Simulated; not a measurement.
The system is InF3.

```
In F
1.0
     2.60214    1.50235    4.90751
    -2.60214    1.50235    4.90751
     0.00000   -3.00469    4.90751
In F
2 6
Cartesian
  0.0000 0.0000 7.3613
  0.0000 0.0000 0.0000
  -0.7583 1.5023 8.5881
  -1.6802 0.0945 6.1344
  0.9219 1.4079 6.1344
  0.7583 -1.5023 6.1344
  -0.9219 -1.4079 8.5881
  1.6802 -0.0945 8.5881
```

The cell comes from a database or a generator and needn't be the stable form of this composition.

Base run:

| Item | Value |
| --- | --- |
| Program | unnamed code |
| Functional | PBEsol |
| Potentials or basis | all-electron LAPW, scalar-relativistic |
| Cutoff | 377 eV |
| Density cutoff | 1509 eV |
| Basis error allowed | 0.002 eV/atom |
| k mesh | 6 × 6 × 6 |
| Occupations | fermi-dirac, width 0.05 eV |
| Spin | no spin polarisation |

Its results: band gap on the k mesh 4.16 eV, indirect (least direct gap 4.19 eV); pressure 0.3 GPa; largest force 0.039 eV/Å.

Problem. The run is repeated on the same cell with these changes: functional from PBEsol to LDA. What comes out?

Solution. Band gap on the k mesh 4.01 eV, indirect (least direct gap 4.04 eV); pressure -4.1 GPa; largest force 0.199 eV/Å.

LDA binds more tightly than PBEsol, so the same cell stands under less pressure.

Caveats: spin-orbit coupling is left out, which moves the levels of the heavy elements.

A k mesh can miss the band edges.

Not every run made on this cell is shown here.

Wall times with 8 atoms in the input: LDA band structure, 30 s; PBEsol band structure, 32 s. They ran on 4 threads of Arm Neoverse V1. Launch command: `dft run input.yaml --threads 4 --pin off --max-ram 12288MiB --backend cpu --events-out ev --progress --plain --runs-dir out`. Each time covers all that its run computed. The hosts were shared, so the times are rough. The program was a development build.
